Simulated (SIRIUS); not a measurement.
# AgAu (R-3m) in SIRIUS: reference runs, part 2 of 5

SIRIUS 7.12.0.

### Step 3. Equation of state, PBEsol, 16.36 Å³/atom (volume scaled by 0.94)

sirius.json reads:

```json
{
  "control": {
    "processing_unit": "cpu",
    "std_evp_solver_name": "lapack",
    "gen_evp_solver_name": "lapack",
    "verbosity": 2,
    "print_forces": false,
    "ortho_rf": true,
    "use_second_variation": true,
    "rmt_max": 3.0,
    "num_bands_to_print": 24,
    "save_wf": true
  },
  "parameters": {
    "electronic_structure_method": "full_potential_lapwlo",
    "xc_functionals": ["XC_GGA_X_PBE_SOL", "XC_GGA_C_PBE_SOL"],
    "core_relativity": "dirac",
    "valence_relativity": "iora",
    "num_fv_states": 37,
    "smearing": "fermi_dirac",
    "smearing_width": 0.0018374661,
    "pw_cutoff": 20,
    "gk_cutoff": 3.47,
    "lmax_apw": 11,
    "lmax_rho": 8,
    "lmax_pot": 8,
    "num_mag_dims": 0,
    "auto_rmt": 0,
    "ngridk": [11, 11, 11],
    "shiftk": [0, 0, 0],
    "num_dft_iter": 80,
    "energy_tol": 1e-07,
    "density_tol": 1e-05,
    "use_symmetry": true
  },
  "settings": {"tol_ne": 1e-10},
  "iterative_solver": {"type": "exact"},
  "mixer": {"type": "anderson", "beta": 0.5, "max_history": 8},
  "unit_cell": {
    "lattice_vectors": [
      [2.6982129944, 1.5578139986, 8.7571236821],
      [-2.6982129944, 1.5578139986, 8.7571236821],
      [0.0, -3.1156279974, 8.7571236821]
    ],
    "atom_types": ["Ag", "Au"],
    "atom_files": {"Ag": "Ag.json", "Au": "Au.json"},
    "atoms": {"Ag": [[0.0, 0.0, 0.0]], "Au": [[0.5, 0.5, 0.5]]}
  }
}
```

Ag.json reads:

```json
{
  "name": "silver",
  "symbol": "Ag",
  "number": 47,
  "mass": 107.8682,
  "rmin": 1e-06,
  "rmt": 2.54,
  "nrmt": 800,
  "rinf": 15.52,
  "core": "1s2s2p3s3p3d",
  "valence": [
    {"basis": [{"enu": 0.09, "dme": 0, "n": 0, "auto": 0}, {"enu": 0.09, "dme": 1, "n": 0, "auto": 0}]},
    {"l": 0, "n": 1, "basis": [{"enu": 0.19, "dme": 0, "n": 0, "auto": 0}]},
    {"l": 1, "n": 2, "basis": [{"enu": 0.19, "dme": 0, "n": 0, "auto": 0}]},
    {"l": 2, "n": 3, "basis": [{"enu": 0.1851, "dme": 0, "n": 0, "auto": 0}]},
    {"l": 3, "n": 4, "basis": [{"enu": 0.19, "dme": 0, "n": 0, "auto": 0}]}
  ],
  "lo": [
    {"l": 0, "basis": [{"enu": 0.19, "dme": 0, "n": 0, "auto": 0}, {"enu": 0.19, "dme": 1, "n": 0, "auto": 0}]},
    {
      "l": 0,
      "basis": [{"enu": -3.1197, "dme": 0, "n": 4, "auto": 1}, {"enu": -3.1197, "dme": 1, "n": 4, "auto": 1}]
    },
    {
      "l": 0,
      "basis": [{"enu": -3.1197, "dme": 1, "n": 4, "auto": 1}, {"enu": 0.19, "dme": 0, "n": 0, "auto": 0}]
    },
    {"l": 0, "basis": [{"enu": 0.19, "dme": 0, "n": 0, "auto": 0}, {"enu": 2.67, "dme": 0, "n": 0, "auto": 0}]},
    {"l": 1, "basis": [{"enu": 0.19, "dme": 0, "n": 0, "auto": 0}, {"enu": 0.19, "dme": 1, "n": 0, "auto": 0}]},
    {
      "l": 1,
      "basis": [{"enu": -1.7895, "dme": 0, "n": 4, "auto": 1}, {"enu": -1.7895, "dme": 1, "n": 4, "auto": 1}]
    },
    {
      "l": 1,
      "basis": [{"enu": -1.7895, "dme": 1, "n": 4, "auto": 1}, {"enu": 0.19, "dme": 0, "n": 0, "auto": 0}]
    },
    {"l": 1, "basis": [{"enu": 0.19, "dme": 0, "n": 0, "auto": 0}, {"enu": 3.042, "dme": 0, "n": 0, "auto": 0}]},
    {
      "l": 2,
      "basis": [{"enu": 0.1851, "dme": 0, "n": 0, "auto": 0}, {"enu": 0.1851, "dme": 1, "n": 0, "auto": 0}]
    },
    {
      "l": 2,
      "basis": [{"enu": 0.1851, "dme": 1, "n": 0, "auto": 0}, {"enu": 0.1851, "dme": 2, "n": 0, "auto": 0}]
    },
    {
      "l": 2,
      "basis": [{"enu": 0.1851, "dme": 0, "n": 0, "auto": 0}, {"enu": 2.6031, "dme": 0, "n": 0, "auto": 0}]
    },
    {"l": 3, "basis": [{"enu": 0.19, "dme": 0, "n": 0, "auto": 0}, {"enu": 0.19, "dme": 1, "n": 0, "auto": 0}]},
    {"l": 3, "basis": [{"enu": 0.19, "dme": 0, "n": 0, "auto": 0}, {"enu": 2.887, "dme": 0, "n": 0, "auto": 0}]}
  ],
  "free_atom": [... radial grid and density of the free atom, the start of the SCF ...]
}
```

Au.json reads:

```json
{
  "name": "gold",
  "symbol": "Au",
  "number": 79,
  "mass": 196.966569,
  "rmin": 1e-06,
  "rmt": 2.65,
  "nrmt": 800,
  "rinf": 13.44,
  "core": "1s2s2p3s3p3d4s4p4d",
  "valence": [
    {"basis": [{"enu": 0.09, "dme": 0, "n": 0, "auto": 0}, {"enu": 0.09, "dme": 1, "n": 0, "auto": 0}]},
    {"l": 0, "n": 1, "basis": [{"enu": 0.19, "dme": 0, "n": 0, "auto": 0}]},
    {"l": 1, "n": 2, "basis": [{"enu": 0.19, "dme": 0, "n": 0, "auto": 0}]},
    {"l": 2, "n": 3, "basis": [{"enu": 0.19, "dme": 0, "n": 0, "auto": 0}]},
    {"l": 3, "n": 4, "basis": [{"enu": 0.19, "dme": 0, "n": 0, "auto": 0}]},
    {"l": 4, "n": 5, "basis": [{"enu": 0.19, "dme": 0, "n": 0, "auto": 0}]}
  ],
  "lo": [
    {"l": 0, "basis": [{"enu": 0.19, "dme": 0, "n": 0, "auto": 0}, {"enu": 0.19, "dme": 1, "n": 0, "auto": 0}]},
    {
      "l": 0,
      "basis": [{"enu": -3.5644, "dme": 0, "n": 5, "auto": 1}, {"enu": -3.5644, "dme": 1, "n": 5, "auto": 1}]
    },
    {
      "l": 0,
      "basis": [{"enu": -3.5644, "dme": 1, "n": 5, "auto": 1}, {"enu": 0.19, "dme": 0, "n": 0, "auto": 0}]
    },
    {"l": 0, "basis": [{"enu": 0.19, "dme": 0, "n": 0, "auto": 0}, {"enu": 2.4684, "dme": 0, "n": 0, "auto": 0}]},
    {"l": 1, "basis": [{"enu": 0.19, "dme": 0, "n": 0, "auto": 0}, {"enu": 0.19, "dme": 1, "n": 0, "auto": 0}]},
    {
      "l": 1,
      "basis": [{"enu": -1.7879, "dme": 0, "n": 5, "auto": 1}, {"enu": -1.7879, "dme": 1, "n": 5, "auto": 1}]
    },
    {
      "l": 1,
      "basis": [{"enu": -1.7879, "dme": 1, "n": 5, "auto": 1}, {"enu": 0.19, "dme": 0, "n": 0, "auto": 0}]
    },
    {"l": 1, "basis": [{"enu": 0.19, "dme": 0, "n": 0, "auto": 0}, {"enu": 2.8101, "dme": 0, "n": 0, "auto": 0}]},
    {"l": 2, "basis": [{"enu": 0.19, "dme": 0, "n": 0, "auto": 0}, {"enu": 0.19, "dme": 1, "n": 0, "auto": 0}]},
    {"l": 2, "basis": [{"enu": 0.19, "dme": 1, "n": 0, "auto": 0}, {"enu": 0.19, "dme": 2, "n": 0, "auto": 0}]},
    {"l": 2, "basis": [{"enu": 0.19, "dme": 0, "n": 0, "auto": 0}, {"enu": 2.4114, "dme": 0, "n": 0, "auto": 0}]},
    {"l": 3, "basis": [{"enu": 0.19, "dme": 0, "n": 0, "auto": 0}, {"enu": 0.19, "dme": 1, "n": 0, "auto": 0}]},
    {
      "l": 3,
      "basis": [{"enu": -2.5991, "dme": 0, "n": 4, "auto": 1}, {"enu": -2.5991, "dme": 1, "n": 4, "auto": 1}]
    },
    {
      "l": 3,
      "basis": [{"enu": -2.5991, "dme": 1, "n": 4, "auto": 1}, {"enu": 0.19, "dme": 0, "n": 0, "auto": 0}]
    },
    {"l": 3, "basis": [{"enu": 0.19, "dme": 0, "n": 0, "auto": 0}, {"enu": 3.4937, "dme": 0, "n": 0, "auto": 0}]},
    {"l": 4, "basis": [{"enu": 0.19, "dme": 0, "n": 0, "auto": 0}, {"enu": 0.19, "dme": 1, "n": 0, "auto": 0}]},
    {"l": 4, "basis": [{"enu": 0.19, "dme": 0, "n": 0, "auto": 0}, {"enu": 2.9241, "dme": 0, "n": 0, "auto": 0}]}
  ],
  "free_atom": [... radial grid and density of the free atom, the start of the SCF ...]
}
```

sirius_start.json reads:

```json
{
  "control": {
    "processing_unit": "cpu",
    "std_evp_solver_name": "lapack",
    "gen_evp_solver_name": "lapack",
    "verbosity": 1,
    "print_forces": false,
    "ortho_rf": true,
    "use_second_variation": true,
    "rmt_max": 3.0,
    "num_bands_to_print": 24,
    "save_wf": false
  },
  "parameters": {
    "electronic_structure_method": "full_potential_lapwlo",
    "xc_functionals": ["XC_LDA_X", "XC_LDA_C_PW"],
    "core_relativity": "dirac",
    "valence_relativity": "iora",
    "num_fv_states": 37,
    "smearing": "fermi_dirac",
    "smearing_width": 0.0055123983,
    "pw_cutoff": 20,
    "gk_cutoff": 2.78,
    "lmax_apw": 11,
    "lmax_rho": 8,
    "lmax_pot": 8,
    "num_mag_dims": 0,
    "auto_rmt": 0,
    "ngridk": [4, 4, 4],
    "shiftk": [0, 0, 0],
    "num_dft_iter": 30,
    "energy_tol": 0.01,
    "density_tol": 0.05,
    "use_symmetry": true
  },
  "settings": {"tol_ne": 1e-10},
  "iterative_solver": {"type": "exact"},
  "mixer": {"type": "anderson", "beta": 0.5, "max_history": 8},
  "unit_cell": {
    "lattice_vectors": [
      [2.6982129944, 1.5578139986, 8.7571236821],
      [-2.6982129944, 1.5578139986, 8.7571236821],
      [0.0, -3.1156279974, 8.7571236821]
    ],
    "atom_types": ["Ag", "Au"],
    "atom_files": {"Ag": "Ag.json", "Au": "Au.json"},
    "atoms": {"Ag": [[0.0, 0.0, 0.0]], "Au": [[0.5, 0.5, 0.5]]}
  }
}
```

Potentials or basis: all-electron FP-LAPW, apw+lo standard.

On the command line:

```console
$ OMP_NUM_THREADS=1 sirius.scf --input=sirius_start.json --output=start.json
$ OMP_NUM_THREADS=1 sirius.scf --input=sirius.json --output=output.json --task=1
```

Wall time 2.3 min (1 thread of Arm Neoverse V2, shared host); peak memory 0.82 GiB.

Results (log left out):

```yaml
Free_energy: -662800.2019 eV
Band_gap_on_the_k_mesh: none (metal or under the smearing width)
All_electrons_inside_the_program's_atomic_spheres: Au 77.96; Ag 45.92 (radii Ag 2.54, Au 2.65 bohr)
```

### Step 4. Equation of state, PBEsol, 16.71 Å³/atom (volume scaled by 0.96)

Edit sirius.json of step 3 so:

```diff
@@ -40,5 +40,5 @@
     "lattice_vectors": [
-      [2.6982129944, 1.5578139986, 8.7571236821],
-      [-2.6982129944, 1.5578139986, 8.7571236821],
-      [0.0, -3.1156279974, 8.7571236821]
+      [2.7172151205, 1.5687848811, 8.8187955992],
+      [-2.7172151205, 1.5687848811, 8.8187955992],
+      [0.0, -3.1375697626, 8.8187955992]
     ],
```

Ag.json reads:

```json
{
  "name": "silver",
  "symbol": "Ag",
  "number": 47,
  "mass": 107.8682,
  "rmin": 1e-06,
  "rmt": 2.54,
  "nrmt": 800,
  "rinf": 15.52,
  "core": "1s2s2p3s3p3d",
  "valence": [
    {"basis": [{"enu": 0.08, "dme": 0, "n": 0, "auto": 0}, {"enu": 0.08, "dme": 1, "n": 0, "auto": 0}]},
    {"l": 0, "n": 1, "basis": [{"enu": 0.18, "dme": 0, "n": 0, "auto": 0}]},
    {"l": 1, "n": 2, "basis": [{"enu": 0.18, "dme": 0, "n": 0, "auto": 0}]},
    {"l": 2, "n": 3, "basis": [{"enu": 0.1751, "dme": 0, "n": 0, "auto": 0}]},
    {"l": 3, "n": 4, "basis": [{"enu": 0.18, "dme": 0, "n": 0, "auto": 0}]}
  ],
  "lo": [
    {"l": 0, "basis": [{"enu": 0.18, "dme": 0, "n": 0, "auto": 0}, {"enu": 0.18, "dme": 1, "n": 0, "auto": 0}]},
    {
      "l": 0,
      "basis": [{"enu": -3.1297, "dme": 0, "n": 4, "auto": 1}, {"enu": -3.1297, "dme": 1, "n": 4, "auto": 1}]
    },
    {
      "l": 0,
      "basis": [{"enu": -3.1297, "dme": 1, "n": 4, "auto": 1}, {"enu": 0.18, "dme": 0, "n": 0, "auto": 0}]
    },
    {"l": 0, "basis": [{"enu": 0.18, "dme": 0, "n": 0, "auto": 0}, {"enu": 2.66, "dme": 0, "n": 0, "auto": 0}]},
    {"l": 1, "basis": [{"enu": 0.18, "dme": 0, "n": 0, "auto": 0}, {"enu": 0.18, "dme": 1, "n": 0, "auto": 0}]},
    {
      "l": 1,
      "basis": [{"enu": -1.7995, "dme": 0, "n": 4, "auto": 1}, {"enu": -1.7995, "dme": 1, "n": 4, "auto": 1}]
    },
    {
      "l": 1,
      "basis": [{"enu": -1.7995, "dme": 1, "n": 4, "auto": 1}, {"enu": 0.18, "dme": 0, "n": 0, "auto": 0}]
    },
    {"l": 1, "basis": [{"enu": 0.18, "dme": 0, "n": 0, "auto": 0}, {"enu": 3.032, "dme": 0, "n": 0, "auto": 0}]},
    {
      "l": 2,
      "basis": [{"enu": 0.1751, "dme": 0, "n": 0, "auto": 0}, {"enu": 0.1751, "dme": 1, "n": 0, "auto": 0}]
    },
    {
      "l": 2,
      "basis": [{"enu": 0.1751, "dme": 1, "n": 0, "auto": 0}, {"enu": 0.1751, "dme": 2, "n": 0, "auto": 0}]
    },
    {
      "l": 2,
      "basis": [{"enu": 0.1751, "dme": 0, "n": 0, "auto": 0}, {"enu": 2.5931, "dme": 0, "n": 0, "auto": 0}]
    },
    {"l": 3, "basis": [{"enu": 0.18, "dme": 0, "n": 0, "auto": 0}, {"enu": 0.18, "dme": 1, "n": 0, "auto": 0}]},
    {"l": 3, "basis": [{"enu": 0.18, "dme": 0, "n": 0, "auto": 0}, {"enu": 2.877, "dme": 0, "n": 0, "auto": 0}]}
  ],
  "free_atom": [... radial grid and density of the free atom, the start of the SCF ...]
}
```

Au.json reads:

```json
{
  "name": "gold",
  "symbol": "Au",
  "number": 79,
  "mass": 196.966569,
  "rmin": 1e-06,
  "rmt": 2.65,
  "nrmt": 800,
  "rinf": 13.44,
  "core": "1s2s2p3s3p3d4s4p4d",
  "valence": [
    {"basis": [{"enu": 0.08, "dme": 0, "n": 0, "auto": 0}, {"enu": 0.08, "dme": 1, "n": 0, "auto": 0}]},
    {"l": 0, "n": 1, "basis": [{"enu": 0.18, "dme": 0, "n": 0, "auto": 0}]},
    {"l": 1, "n": 2, "basis": [{"enu": 0.18, "dme": 0, "n": 0, "auto": 0}]},
    {"l": 2, "n": 3, "basis": [{"enu": 0.18, "dme": 0, "n": 0, "auto": 0}]},
    {"l": 3, "n": 4, "basis": [{"enu": 0.18, "dme": 0, "n": 0, "auto": 0}]},
    {"l": 4, "n": 5, "basis": [{"enu": 0.18, "dme": 0, "n": 0, "auto": 0}]}
  ],
  "lo": [
    {"l": 0, "basis": [{"enu": 0.18, "dme": 0, "n": 0, "auto": 0}, {"enu": 0.18, "dme": 1, "n": 0, "auto": 0}]},
    {
      "l": 0,
      "basis": [{"enu": -3.5744, "dme": 0, "n": 5, "auto": 1}, {"enu": -3.5744, "dme": 1, "n": 5, "auto": 1}]
    },
    {
      "l": 0,
      "basis": [{"enu": -3.5744, "dme": 1, "n": 5, "auto": 1}, {"enu": 0.18, "dme": 0, "n": 0, "auto": 0}]
    },
    {"l": 0, "basis": [{"enu": 0.18, "dme": 0, "n": 0, "auto": 0}, {"enu": 2.4584, "dme": 0, "n": 0, "auto": 0}]},
    {"l": 1, "basis": [{"enu": 0.18, "dme": 0, "n": 0, "auto": 0}, {"enu": 0.18, "dme": 1, "n": 0, "auto": 0}]},
    {
      "l": 1,
      "basis": [{"enu": -1.7979, "dme": 0, "n": 5, "auto": 1}, {"enu": -1.7979, "dme": 1, "n": 5, "auto": 1}]
    },
    {
      "l": 1,
      "basis": [{"enu": -1.7979, "dme": 1, "n": 5, "auto": 1}, {"enu": 0.18, "dme": 0, "n": 0, "auto": 0}]
    },
    {"l": 1, "basis": [{"enu": 0.18, "dme": 0, "n": 0, "auto": 0}, {"enu": 2.8001, "dme": 0, "n": 0, "auto": 0}]},
    {"l": 2, "basis": [{"enu": 0.18, "dme": 0, "n": 0, "auto": 0}, {"enu": 0.18, "dme": 1, "n": 0, "auto": 0}]},
    {"l": 2, "basis": [{"enu": 0.18, "dme": 1, "n": 0, "auto": 0}, {"enu": 0.18, "dme": 2, "n": 0, "auto": 0}]},
    {"l": 2, "basis": [{"enu": 0.18, "dme": 0, "n": 0, "auto": 0}, {"enu": 2.4014, "dme": 0, "n": 0, "auto": 0}]},
    {"l": 3, "basis": [{"enu": 0.18, "dme": 0, "n": 0, "auto": 0}, {"enu": 0.18, "dme": 1, "n": 0, "auto": 0}]},
    {
      "l": 3,
      "basis": [{"enu": -2.6091, "dme": 0, "n": 4, "auto": 1}, {"enu": -2.6091, "dme": 1, "n": 4, "auto": 1}]
    },
    {
      "l": 3,
      "basis": [{"enu": -2.6091, "dme": 1, "n": 4, "auto": 1}, {"enu": 0.18, "dme": 0, "n": 0, "auto": 0}]
    },
    {"l": 3, "basis": [{"enu": 0.18, "dme": 0, "n": 0, "auto": 0}, {"enu": 3.4837, "dme": 0, "n": 0, "auto": 0}]},
    {"l": 4, "basis": [{"enu": 0.18, "dme": 0, "n": 0, "auto": 0}, {"enu": 0.18, "dme": 1, "n": 0, "auto": 0}]},
    {"l": 4, "basis": [{"enu": 0.18, "dme": 0, "n": 0, "auto": 0}, {"enu": 2.9141, "dme": 0, "n": 0, "auto": 0}]}
  ],
  "free_atom": [... radial grid and density of the free atom, the start of the SCF ...]
}
```

Edit sirius_start.json of step 3 so:

```diff
@@ -40,5 +40,5 @@
     "lattice_vectors": [
-      [2.6982129944, 1.5578139986, 8.7571236821],
-      [-2.6982129944, 1.5578139986, 8.7571236821],
-      [0.0, -3.1156279974, 8.7571236821]
+      [2.7172151205, 1.5687848811, 8.8187955992],
+      [-2.7172151205, 1.5687848811, 8.8187955992],
+      [0.0, -3.1375697626, 8.8187955992]
     ],
```

On the command line:

```console
$ OMP_NUM_THREADS=1 sirius.scf --input=sirius_start.json --output=start.json
$ OMP_NUM_THREADS=1 sirius.scf --input=sirius.json --output=output.json --task=1
```

Run time: 2.4 min. Hardware: 1 thread of Arm Neoverse V2, shared host; peak memory 0.83 GiB.

The run converged. Its results:

- Free energy: -662800.2111 eV
- Band gap on the k mesh: none (metal or under the smearing width)
- All electrons inside the program's atomic spheres: Au 77.93; Ag 45.89 (radii Ag 2.54, Au 2.65 bohr)

(Part 2 of 5 ends here.)
